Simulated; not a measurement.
# SrCrO3 (Pm-3m): which magnetic order lies lowest

One table from this session's results is given with a row withheld; the runs are named, their logs left out.

Computed with an electronic-structure code (DFT PBE, scalar-relativistic, plane waves, PAW, unless a step's input says otherwise).

**Starting point**

The structure is cubic, space group Pm-3m (No. 221). Conventional cell: a = 3.844 Å, b = 3.844 Å, c = 3.844 Å, α = 90.00°, β = 90.00°, γ = 90.00°. Around Sr (site symmetry m-3m) lie 12 O at 2.72 Å. Cr (site symmetry m-3m) is surrounded by 6 O at 1.92 Å. O (site symmetry 4/mmm) has 2 Cr at 1.92 Å and 4 Sr at 2.72 Å as nearest neighbours.

Structure file:

```cif
data_structure
_symmetry_space_group_name_H-M 'P 1'
_symmetry_Int_Tables_number 1
_cell_length_a 3.8435
_cell_length_b 3.8435
_cell_length_c 3.8435
_cell_angle_alpha 90.000
_cell_angle_beta 90.000
_cell_angle_gamma 90.000
_cell_volume 56.78
loop_
_atom_site_label
_atom_site_type_symbol
_atom_site_fract_x
_atom_site_fract_y
_atom_site_fract_z
_atom_site_occupancy
Sr1 Sr 0.50000 0.50000 0.50000 1
Cr1 Cr 0.00000 0.00000 0.00000 1
O1 O 0.50000 0.00000 0.00000 1
O2 O 0.00000 0.50000 0.00000 1
O3 O 0.00000 0.00000 0.50000 1
```

An earlier run at PBE left this cell at 11.356 Å³/atom and 0.00 GPa (8×8×8 mesh).

The first run:

input.yaml reads:

```yaml
crystal:
  lattice:
    - [0.0, 3.8435420556, 3.8435420556]
    - [3.8435420556, 0.0, 3.8435420556]
    - [3.8435420556, 3.8435420556, 0.0]
  atoms:
    - { symbol: Sr, position: [0.25, 0.25, 0.25] }
    - { symbol: Cr, position: [0.0, 0.0, 0.0], spin: 2.0 }
    - { symbol: O, position: [-0.25, 0.25, 0.25] }
    - { symbol: O, position: [0.25, -0.25, 0.25] }
    - { symbol: O, position: [0.25, 0.25, -0.25] }
    - { symbol: Sr, position: [0.75, 0.75, 0.75] }
    - { symbol: Cr, position: [0.5, 0.5, 0.5], spin: 2.0 }
    - { symbol: O, position: [0.25, 0.75, 0.75] }
    - { symbol: O, position: [0.75, 0.25, 0.75] }
    - { symbol: O, position: [0.75, 0.75, 0.25] }
basis:
  ecutwfc: 420
  ecutrho_ratio: 4
kpoints:
  mp_grid: { grid: [6, 6, 6] }
hamiltonian:
  xc: pbe
scf:
  occupations: { method: gaussian, width: 0.05 }
  lower_state_search: "off"
output:
  forces: true
  stress: true
  eigenvalues: true
  populations: true
magnetization:
  spin_polarized: true
```

The run is started by

```sh
> dft run input.yaml --threads 2 --pin off --max-ram 5120MiB --backend cpu --events-out ev --progress --plain --runs-dir out
```

Steps of the session up to this table: Ferromagnetic, larger cell; Antiferromagnetic, propagation vector (1/2, 1/2, 1/2); Antiferromagnetic, propagation vector (0, 1/2, 1/2); Antiferromagnetic, propagation vector (0, 0, 1/2); No spin polarisation.

One table of the session follows, with a row left open; its other results are not shown here.

It belongs to the step «The orders side by side». 

| order | above the lowest (meV/atom) | largest moment (μB) | pressure (GPa) |
| --- | --- | --- | --- |
| ferromagnetic | 21.4 | 1.58 | 0.0 |
| antiferromagnetic, propagation vector (1/2, 1/2, 1/2) | 1.0 | 1.43 | -1.3 |
| antiferromagnetic, propagation vector (0, 1/2, 1/2) | 0.0 | 1.44 | -1.3 |
| antiferromagnetic, propagation vector (0, 0, 1/2) | ? | ? | ? |
| no spin polarisation | 56.9 | 0.00 | -4.0 |

**Question.** Estimate the row for antiferromagnetic, propagation vector (0, 0, 1/2).

As computed: above the lowest (meV/atom): 7.1; largest moment (μB): 1.50; pressure (GPa): -0.9. In the column «above the lowest (meV/atom)» it lies between antiferromagnetic, propagation vector (1/2, 1/2, 1/2) (1.0) and ferromagnetic (21.4).

The first row is the run of the earlier session that started with parallel moments (-1725.7416 eV/atom).

To keep in mind: Only these orders were tried, at zero temperature; the one found in experiment may not be among them.

Wall times, where recorded: PBE single point (8 runs, 5 to 10 atoms), 4.8 to 47 s each; PBE cell relaxation (10 atoms), 5.3 min. They ran on 2 threads of Intel Xeon at 2.5 GHz (Skylake/Cascade Lake). Each time covers all that its run computed. The hosts were shared, and the program was a development build.
